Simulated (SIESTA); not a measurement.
**HgS: elastic constants with PBEsol**

HgS:

```
CELL_PARAMETERS angstrom
0.00001 2.73655 2.73655
2.73655 0.00001 2.73655
2.73655 2.73655 0.00001
ATOMIC_POSITIONS crystal
Hg 0.00000 0.00000 0.00000
S 0.50000 0.50000 0.50000
```

Measurements of this composition are mostly on another form, of space group No. 152.

The cell isn't the ideal one: cell relaxed.

```
Program                  : SIESTA 5.4.2
Task                     : elastic constants
Functional               : PBEsol
Potentials or basis      : PseudoDojo 0.4 standard (PBEsol files)
Basis                    : DZP (energy shift 0.003 Ry; two zetas on semicore shells)
Grid cutoff              : 800 Ry
Energy shift             : 0.003 Ry
k mesh                   : 6 × 6 × 6
Occupations              : fermi-dirac, width 0.05 eV
Spin                     : no spin polarisation
force tolerance          : 0.005 eV/Å
Hamiltonian tolerance    : 0.0001 eV
density-matrix tolerance : 1e-05
```

The elastic constants C11, C12, C44 are 129, 66, 22 GPa. The voigt bulk modulus is 87 GPa.

Elastic tensor in Voigt notation (GPa, in the Cartesian axes of the cell as first typed):
```
129  66  66   0   0   0
 66 129  66   0   0   0
 66  66 129   0   0   0
  0   0   0  22   0   0
  0   0   0   0  22   0
  0   0   0   0   0  22
```

All runs of the series together: 4.9 min on 1 thread of Intel(R) Xeon(R) 6975P-C (Granite Rapids), on a shared host.

Caveat: short orbitals over semicore shells can move pressures by several GPa; the basis of atomic orbitals isn't converged, which shifts pressures, moduli and gaps. The run has no spin-orbit coupling, so splittings on Hg are missing.
